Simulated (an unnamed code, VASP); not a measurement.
This is a calculation of TiSe for VASP 6.6.1.

The input INCAR:

```
PREC = Accurate ; ENCUT = 520
EDIFF = 1E-7 ; ISMEAR = -1
SIGMA = 0.05 ; LREAL = False
LASPH = True ; NELM = 60
ALGO = Normal ; ISIF = 2
LWAVE = False ; LCHARG = False
GGA = PE ; NBANDS = 26
```

Contents of KPOINTS:

```
regular mesh
0
Gamma
  9 9 5
```

POSCAR

```
TiSe
1.0
    3.4863469609      0.0000000000      0.0000000000
   -1.7431734805      3.0192650346      0.0000000000
    0.0000000000      0.0000000000      6.0930255962
Se Ti
2 2
Direct
    0.6666666667      0.3333333333      0.7500000000
    0.3333333333      0.6666666667      0.2500000000
    0.0000000000      0.0000000000      0.5000000000
    0.0000000000      0.0000000000      0.0000000000
```

Potentials or basis: VASP PAW PBE potentials, release 64 (Se, Ti_sv).

Launch:

```console
$ cat potpaw_PBE.64/Se/POTCAR potpaw_PBE.64/Ti_sv/POTCAR > POTCAR
$ mpirun -np 1 vasp_std > vasp.out
```

Problem. Translate it to the unnamed code. Potentials there: unnamed-code PAW.

Solution. As run (the cutoff follows the program's own potentials):

The input input.yaml:

```yaml
crystal:
  lattice:
    - [3.4863469609, 0.0, 0.0]
    - [-1.7431734805, 3.0192650346, 0.0]
    - [0.0, 0.0, 6.0930255962]
  atoms:
    - { symbol: Se, position: [0.6666666667, 0.3333333333, 0.75] }
    - { symbol: Se, position: [0.3333333333, 0.6666666667, 0.25] }
    - { symbol: Ti, position: [0.0, 0.0, 0.5] }
    - { symbol: Ti, position: [0.0, 0.0, 0.0] }
hamiltonian:
  xc: pbe
  pseudopotentials: { kind: paw }
kpoints:
  mp_grid: { grid: [9, 9, 5] }
scf:
  occupations: { method: fermi_dirac, width: 0.05 }
output:
  forces: true
  stress: true
  eigenvalues: true
```

Potentials or basis: unnamed-code PAW.

Run with:

```sh
$ dft run input.yaml --threads 2 --pin off --max-ram 5120MiB --backend cpu --events-out ev --progress --plain --runs-dir out
```

Both were run:

|  | VASP | unnamed code | unnamed code less VASP |
| --- | --- | --- | --- |
| gap on the k mesh at the Fermi level (eV) | none | none | - |
| pressure (GPa) | 14.0 | 13.8 | -0.22 |
| largest component of the traceless stress (GPa) | 8.95 | 8.95 | -0.002 |

A gap of «none» marks a metal or a gap that the smearing closes. The functional is the same, so the differences come from potentials, cutoffs and numerics. The two sets of potentials don't hold the same shells in valence.

How long it took:

- unnamed code: 2.2 s of wall time on 2 threads of an Arm Neoverse V1, started by `dft run input.yaml --threads 2 --pin off --max-ram 5120MiB --backend cpu --events-out ev --progress --plain --runs-dir out`.

Each time is that of a single run on a host shared with other jobs, which can slow it. A time includes anything else that the run computed. The unnamed code was a development build. These times show the scale of the cost.
